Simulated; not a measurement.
**Stability of a relaxed cell of Ti$_{3}$Hg**

Atoms and cell were relaxed at zero pressure (2.3 % in volume from the start). The relaxed cell:

```
Ti Hg
1.0
     5.19692    0.00000    0.00000
     0.00000    5.19692    0.00000
     0.00000    0.00000    5.19692
Ti Hg
6 2
Direct
  0.25000 0.00000 0.50000
  0.50000 0.75000 0.00000
  0.75000 0.00000 0.50000
  0.50000 0.25000 0.00000
  0.00000 0.50000 0.75000
  0.00000 0.50000 0.25000
  0.00000 0.00000 0.00000
  0.50000 0.50000 0.50000
```

Space group Pm-3n (No. 223); conventional cell a = 5.197 Å, b = 5.197 Å, c = 5.197 Å, α = 90.00°, β = 90.00°, γ = 90.00°.

Method: PBE, PAW datasets, plane waves to 420 eV, 7×7×7 Γ-centred mesh, fermi-dirac occupations of width 0.100 eV. Spin: none; no U, no spin-orbit coupling.

Question: What is its formation energy?

Answer: -0.112 eV an atom at 0 K against the elements' lowest computed crystals and the free molecules of gases, with no empirical correction.

Question: Is it stable against splitting into other phases?

Answer: Among the phases that we computed and relaxed alike, the lowest mixture with other formulas is 50 % Ti + 50 % TiHg (shares of atoms). The cell lies 100 meV an atom below it, so this formula doesn't split. No lower structure of the same formula is in the table beyond the error of 20 meV, so it is stable at this level.

The start was: a database entry at a slightly scaled volume.

Caveats: differences under 20 meV an atom lie within the error of meshes and cutoff; no moments were allowed, so a magnetic state may lie lower; the relaxation keeps the start's symmetry, so a distorted cell may lie lower; no spin-orbit coupling, which can move compounds of heavy elements by tens of meV.

Time and hardware: the run behind this (8 atoms in its input) took 73 s on 2 threads (processor not recorded). Launch command: `dft run input.yaml --threads 2 --pin off --max-ram 2560MiB --backend cpu --events-out ev --progress --plain --runs-dir out`. The program was a development build.
